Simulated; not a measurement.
The calculation used an electronic-structure code, DFT PBE, scalar-relativistic, plane waves, PAW. All cells share a 420 eV cutoff and Γ-centred k meshes spaced at most about 0.3 Å⁻¹ (about 0.25 or finer for metals, 2π included). No spin polarisation.

These are static total energies at zero pressure.

Two forms of In3Rh were relaxed alike.

A.

Space group P6/mmm (No. 191). a = 4.899 Å, b = 4.899 Å, c = 5.200 Å, α = 90.00°, β = 90.00°, γ = 120.00°
```tsv
atom	site	symmetry	x	y	z
In	1b	6/mmm	0.0000	0.0000	0.5000
In	2c	-6m2	0.3333	0.6667	0.0000
Rh	1a	6/mmm	0.0000	0.0000	0.0000
```

B.

Space group Pm-3m (No. 221). a = 5.176 Å, b = 5.176 Å, c = 5.176 Å, α = 90.00°, β = 90.00°, γ = 90.00°
```json
{"atom": "In", "site": "3d", "symmetry": "4/mm.m", "x": "0.5000", "y": "0.0000", "z": "0.0000"}
{"atom": "Rh", "site": "1a", "symmetry": "m-3m", "x": "0.0000", "y": "0.0000", "z": "0.0000"}
```

Task: Which form is favoured at zero pressure, and by what margin per atom?

Result: B is lower, by 58 meV/atom. A has the Li3N type, space group P6/mmm (No. 191), 27.0 Å³/atom and no gap on its mesh; B has the ReO3 type, space group Pm-3m (No. 221), 34.7 Å³/atom and no gap. Counting all near atoms (those within 1.25 times the shortest distance at each site; a slash parts the counts of unlike sites), A has In 2/6, Rh 8 and B has In 2, Rh 6. The lower one is the more open, so pressure narrows the difference. Both come from invented guesses. The lowest form computed isn't among them: it has space group P4_2/mnm (No. 136), 22.9 Å³/atom, is reached from a Materials Project cell and lies 139 meV/atom below the best shown.

Cells relaxed within their symmetry can be saddle points. Some types were kept out of the candidates beforehand, so the set may lack a known form.
